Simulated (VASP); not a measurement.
# BaO (Fm-3m) in VASP: settings compared, part 2 of 2

VASP 6.6.1. Earlier steps stand in the parts before.

### 3 Equation of state, PBE, 19.97 Å³/atom (volume scaled by 0.96)

Contents of INCAR:

```
SYSTEM = BaO
PREC = Accurate ; ENCUT = 520
EDIFF = 1E-7 ; ISMEAR = -1
SIGMA = 0.05 ; LREAL = .False.
LASPH = .True. ; NELM = 80
ALGO = Normal ; ISIF = 2
LWAVE = .False. ; LCHARG = .False.
GGA = PE ; NBANDS = 15
```

Contents of KPOINTS:

```
Automatic mesh
0
Gamma
  8 8 8
  0 0 0
```

Contents of POSCAR:

```
BaO
1.0
    0.0000000000      2.7128332818      2.7128332818
    2.7128332818      0.0000000000      2.7128332818
    2.7128332818      2.7128332818      0.0000000000
Ba O
1 1
Direct
    0.0000000000      0.0000000000      0.0000000000
    0.5000000000      0.5000000000      0.5000000000
```

Potentials or basis: VASP PAW PBE potentials, release 64 (Ba_sv, O).

Command:

```console
$ cat potpaw_PBE.64/Ba_sv/POTCAR potpaw_PBE.64/O/POTCAR > POTCAR
$ mpirun -np 1 vasp_std > vasp.out
```

It took 22 s on 1 thread of Intel Xeon Platinum 8559C (Emerald Rapids), shared host; peak memory 0.17 GiB.

The run converged. Its results:

```
Free energy            : -11.6985 eV
Pressure               : 8.9 GPa
Band gap on the k mesh : 1.74 eV, direct
```

Caveat: spin-orbit coupling is left out, which moves the levels of the heavy elements.

### 4 Equation of state, PBE, 20.38 Å³/atom (volume scaled by 0.98)

Contents of INCAR:

```
PREC = Accurate ; ENCUT = 520
EDIFF = 1E-7 ; ISMEAR = -1
SIGMA = 0.05 ; LREAL = F
LASPH = T ; NELM = 80
ALGO = Normal ; ISIF = 2
LWAVE = F ; LCHARG = F
GGA = PE ; NBANDS = 15
```

Contents of KPOINTS:

```
regular mesh
0
Gamma
  8 8 8
```

Contents of POSCAR:

```
BaO
1.0
    0.0000000000      2.7315430680      2.7315430680
    2.7315430680      0.0000000000      2.7315430680
    2.7315430680      2.7315430680      0.0000000000
Ba O
1 1
Direct
    0.0000000000      0.0000000000      0.0000000000
    0.5000000000      0.5000000000      0.5000000000
```

Command:

```console
$ cat potpaw_PBE.64/Ba_sv/POTCAR potpaw_PBE.64/O/POTCAR > POTCAR
$ mpirun -np 1 vasp_std > vasp.out
```

Wall time 23 s (1 thread of Intel Xeon Platinum 8559C (Emerald Rapids), shared host); peak memory 0.17 GiB.

It converged, with:

```yaml
Free_energy: -11.7396 eV
Pressure: 6.8 GPa
Band_gap_on_the_k_mesh: 1.82 eV, direct
```

Caveat: spin-orbit coupling is left out, which moves the levels of the heavy elements.

### 5 Equation of state, PBE, 21.21 Å³/atom (volume scaled by 1.02)

Contents of INCAR:

```
SYSTEM = BaO
  PREC = Accurate
  ENCUT = 520
  EDIFF = 1E-7
  ISMEAR = -1
  SIGMA = 0.05
  LREAL = .FALSE.
  LASPH = .TRUE.
  NELM = 80
  ALGO = Normal
  ISIF = 2
  LWAVE = .FALSE.
  LCHARG = .FALSE.
  GGA = PE
  NBANDS = 15
```

Contents of KPOINTS:

```
regular mesh
0
G
  8 8 8
  0 0 0
```

Contents of POSCAR:

```
BaO
1.0
    0.0000000000      2.7682124513      2.7682124513
    2.7682124513      0.0000000000      2.7682124513
    2.7682124513      2.7682124513      0.0000000000
Ba O
1 1
Direct
    0.0000000000      0.0000000000      0.0000000000
    0.5000000000      0.5000000000      0.5000000000
```

Command:

```console
$ cat potpaw_PBE.64/Ba_sv/POTCAR potpaw_PBE.64/O/POTCAR > POTCAR
$ mpirun -np 1 vasp_std > vasp.out
```

Run time: 20 s. Hardware: 1 thread of Intel Xeon Platinum 8559C (Emerald Rapids), shared host; peak memory 0.17 GiB.

The run converged. Its results:

```
Free energy            : -11.7914 eV
Pressure               : 3.2 GPa
Band gap on the k mesh : 1.97 eV, direct
```

Caveat: spin-orbit coupling is left out, which moves the levels of the heavy elements.

### 6 Equation of state, PBE, 21.63 Å³/atom (volume scaled by 1.04)

Contents of INCAR:

```
PREC = Accurate
ENCUT = 520
EDIFF = 1E-7
ISMEAR = -1
SIGMA = 0.05
LREAL = F
LASPH = T
NELM = 100
ALGO = Normal
ISIF = 2
LWAVE = F
LCHARG = F
GGA = PE
NBANDS = 15
```

Contents of KPOINTS:

```
Automatic mesh
0
Gamma
  8 8 8
```

Contents of POSCAR:

```
BaO
1.0
    0.0000000000      2.7861883605      2.7861883605
    2.7861883605      0.0000000000      2.7861883605
    2.7861883605      2.7861883605      0.0000000000
Ba O
1 1
Direct
    0.0000000000      0.0000000000      0.0000000000
    0.5000000000      0.5000000000      0.5000000000
```

Potentials or basis: VASP PAW PBE potentials, release 64 (Ba_sv, O).

Command:

```console
$ cat potpaw_PBE.64/Ba_sv/POTCAR potpaw_PBE.64/O/POTCAR > POTCAR
$ mpirun -np 1 vasp_std > vasp.out
```

Run time: 28 s. Hardware: 1 thread of Intel Xeon Platinum 8559C (Emerald Rapids), shared host; peak memory 0.17 GiB.

The run converged. Its results:

```
Free energy            : -11.8042 eV
Pressure               : 1.6 GPa
Band gap on the k mesh : 2.03 eV, direct
```

Caveat: spin-orbit coupling is left out, which moves the levels of the heavy elements.

### 7 Equation of state, PBE, 22.04 Å³/atom (volume scaled by 1.06)

Changes to INCAR since step 6:

```diff
@@ -7,3 +7,3 @@
 LASPH = T
-NELM = 100
+NELM = 60
 ALGO = Normal
```

KPOINTS is that of step 6.

Contents of POSCAR:

```
BaO
1.0
    0.0000000000      2.8039352617      2.8039352617
    2.8039352617      0.0000000000      2.8039352617
    2.8039352617      2.8039352617      0.0000000000
Ba O
1 1
Direct
    0.0000000000      0.0000000000      0.0000000000
    0.5000000000      0.5000000000      0.5000000000
```

Command:

```console
$ cat potpaw_PBE.64/Ba_sv/POTCAR potpaw_PBE.64/O/POTCAR > POTCAR
$ mpirun -np 1 vasp_std > vasp.out
```

It took 26 s on 1 thread of Intel Xeon Platinum 8559C (Emerald Rapids), shared host; peak memory 0.17 GiB.

Results (log left out):

```
Free energy            : -11.8095 eV
Pressure               : 0.2 GPa
Band gap on the k mesh : 2.09 eV, direct
```

Caveat: spin-orbit coupling is left out, which moves the levels of the heavy elements.

### 8 Equation of state, PBE

No new run: the results of the series are fitted here.

Results:

```
Equilibrium volume : 22.15 Å³/atom (rough: see the caveat)
Bulk modulus       : 68 GPa (rough)
```

Energy against volume, from the lowest point:
```
volume (Å³/atom)  energy (meV/atom)
          19.549              81.85
          19.965              55.50
          20.381              34.94
          20.797              19.64
          21.213               9.01
          21.629               2.61
          22.045               0.00
```

Caveat: the minimum lies near or beyond the end of the volumes run. The run has no spin-orbit coupling, so splittings on Ba are missing.

### 9 Equation of state, PBEsol, 19.55 Å³/atom (volume scaled by 0.94)

Contents of INCAR:

```
PREC = Accurate
ENCUT = 520
EDIFF = 1E-7
ISMEAR = -1
SIGMA = 0.05
LREAL = False
LASPH = True
NELM = 60
ALGO = Normal
ISIF = 2
LWAVE = False
LCHARG = False
GGA = PS
NBANDS = 15
```

KPOINTS is that of step 7.

Contents of POSCAR:

```
BaO
1.0
    0.0000000000      2.6938617990      2.6938617990
    2.6938617990      0.0000000000      2.6938617990
    2.6938617990      2.6938617990      0.0000000000
Ba O
1 1
Direct
    0.0000000000      0.0000000000      0.0000000000
    0.5000000000      0.5000000000      0.5000000000
```

Potentials or basis: VASP PAW PBE potentials, release 64 (Ba_sv, O).

Command:

```console
$ cat potpaw_PBE.64/Ba_sv/POTCAR potpaw_PBE.64/O/POTCAR > POTCAR
$ mpirun -np 1 vasp_std > vasp.out
```

Run time: 26 s. Hardware: 1 thread of AMD EPYC 7R43 (Zen 3), shared host; peak memory 0.13 GiB.

The run converged. Its results:

* Free energy: -12.3282 eV
* Pressure: 7.4 GPa
* Band gap on the k mesh: 1.53 eV, direct

Caveat: the PAW data sets were made with another functional, which shifts forces and pressure a little; spin-orbit coupling is left out, which moves the levels of the heavy elements.

### 10 Equation of state, PBEsol, 19.97 Å³/atom (volume scaled by 0.96)

INCAR is that of step 9.

KPOINTS is that of step 9.

Contents of POSCAR:

```
BaO
1.0
    0.0000000000      2.7128332818      2.7128332818
    2.7128332818      0.0000000000      2.7128332818
    2.7128332818      2.7128332818      0.0000000000
Ba O
1 1
Direct
    0.0000000000      0.0000000000      0.0000000000
    0.5000000000      0.5000000000      0.5000000000
```

Command:

```console
$ cat potpaw_PBE.64/Ba_sv/POTCAR potpaw_PBE.64/O/POTCAR > POTCAR
$ mpirun -np 1 vasp_std > vasp.out
```

It took 29 s on 1 thread of AMD EPYC 7R43 (Zen 3), shared host; peak memory 0.14 GiB.

It converged, with:

| Property | Result |
| --- | --- |
| Free energy | -12.3612 eV |
| Pressure | 5.2 GPa |
| Band gap on the k mesh | 1.62 eV, direct |

Caveat: the PAW data sets were made with another functional, which shifts forces and pressure a little; spin-orbit coupling is left out, which moves the levels of the heavy elements.

### 11 Equation of state, PBEsol, 20.38 Å³/atom (volume scaled by 0.98)

INCAR is that of step 10.

KPOINTS is that of step 10.

Contents of POSCAR:

```
BaO
1.0
    0.0000000000      2.7315430680      2.7315430680
    2.7315430680      0.0000000000      2.7315430680
    2.7315430680      2.7315430680      0.0000000000
Ba O
1 1
Direct
    0.0000000000      0.0000000000      0.0000000000
    0.5000000000      0.5000000000      0.5000000000
```

Command:

```console
$ cat potpaw_PBE.64/Ba_sv/POTCAR potpaw_PBE.64/O/POTCAR > POTCAR
$ mpirun -np 1 vasp_std > vasp.out
```

It took 36 s on 1 thread of AMD EPYC 7R43 (Zen 3), shared host; peak memory 0.14 GiB.

It converged, with:

```yaml
Free_energy: -12.3835 eV
Pressure: 3.2 GPa
Band_gap_on_the_k_mesh: 1.71 eV, direct
```

Caveat: the PAW data sets were made with another functional, which shifts forces and pressure a little; spin-orbit coupling is left out, which moves the levels of the heavy elements.

### 12 Equation of state, PBEsol, 21.21 Å³/atom (volume scaled by 1.02)

INCAR is that of step 11.

KPOINTS is that of step 11.

Contents of POSCAR:

```
BaO
1.0
    0.0000000000      2.7682124513      2.7682124513
    2.7682124513      0.0000000000      2.7682124513
    2.7682124513      2.7682124513      0.0000000000
Ba O
1 1
Direct
    0.0000000000      0.0000000000      0.0000000000
    0.5000000000      0.5000000000      0.5000000000
```

Potentials or basis: VASP PAW PBE potentials, release 64 (Ba_sv, O).

Command:

```console
$ cat potpaw_PBE.64/Ba_sv/POTCAR potpaw_PBE.64/O/POTCAR > POTCAR
$ mpirun -np 1 vasp_std > vasp.out
```

Run time: 31 s. Hardware: 1 thread of AMD EPYC 7R43 (Zen 3), shared host; peak memory 0.14 GiB.

Results (log left out):

| Quantity | Value |
| --- | --- |
| Free energy | -12.3998 eV |
| Pressure | -0.1 GPa |
| Band gap on the k mesh | 1.86 eV, direct |

Caveat: the PAW data sets were made with another functional, which shifts forces and pressure a little; spin-orbit coupling is left out, which moves the levels of the heavy elements.

### 13 Equation of state, PBEsol, 21.63 Å³/atom (volume scaled by 1.04)

INCAR is that of step 12.

KPOINTS is that of step 12.

Contents of POSCAR:

```
BaO
1.0
    0.0000000000      2.7861883605      2.7861883605
    2.7861883605      0.0000000000      2.7861883605
    2.7861883605      2.7861883605      0.0000000000
Ba O
1 1
Direct
    0.0000000000      0.0000000000      0.0000000000
    0.5000000000      0.5000000000      0.5000000000
```

Command:

```console
$ cat potpaw_PBE.64/Ba_sv/POTCAR potpaw_PBE.64/O/POTCAR > POTCAR
$ mpirun -np 1 vasp_std > vasp.out
```

It took 32 s on 1 thread of AMD EPYC 7R43 (Zen 3), shared host; peak memory 0.14 GiB.

The run converged. Its results:

* Free energy: -12.3958 eV
* Pressure: -1.5 GPa
* Band gap on the k mesh: 1.93 eV, direct

Caveat: the PAW data sets were made with another functional, which shifts forces and pressure a little; spin-orbit coupling is left out, which moves the levels of the heavy elements.

### 14 Equation of state, PBEsol, 22.04 Å³/atom (volume scaled by 1.06)

INCAR is that of step 13.

KPOINTS is that of step 13.

Contents of POSCAR:

```
BaO
1.0
    0.0000000000      2.8039352617      2.8039352617
    2.8039352617      0.0000000000      2.8039352617
    2.8039352617      2.8039352617      0.0000000000
Ba O
1 1
Direct
    0.0000000000      0.0000000000      0.0000000000
    0.5000000000      0.5000000000      0.5000000000
```

Command:

```console
$ cat potpaw_PBE.64/Ba_sv/POTCAR potpaw_PBE.64/O/POTCAR > POTCAR
$ mpirun -np 1 vasp_std > vasp.out
```

Run time: 29 s. Hardware: 1 thread of AMD EPYC 7R43 (Zen 3), shared host; peak memory 0.14 GiB.

Results (log left out):

- Free energy: -12.3849 eV
- Pressure: -2.8 GPa
- Band gap on the k mesh: 2.00 eV, direct

Caveat: the PAW data sets were made with another functional, which shifts forces and pressure a little; spin-orbit coupling is left out, which moves the levels of the heavy elements.

### 15 Equation of state, PBEsol

Potentials or basis: VASP PAW PBE potentials, release 64 (Ba_sv, O).

No new run: the results of the series are fitted here.

What came out:

```
Equilibrium volume                      : 21.20 Å³/atom
Bulk modulus                            : 76 GPa
Pressure derivative of the bulk modulus : 4.7
```

Energy against volume, from the lowest point:
```tsv
volume (Å³/atom)	energy (meV/atom)
19.549	35.80
19.965	19.27
20.381	8.15
20.797	1.91
21.213	0.00
21.629	1.98
22.045	7.44
```

Caveat: the PAW data sets were made with another functional, which shifts forces and pressure a little. Zero-point motion and thermal expansion aren't in these numbers.
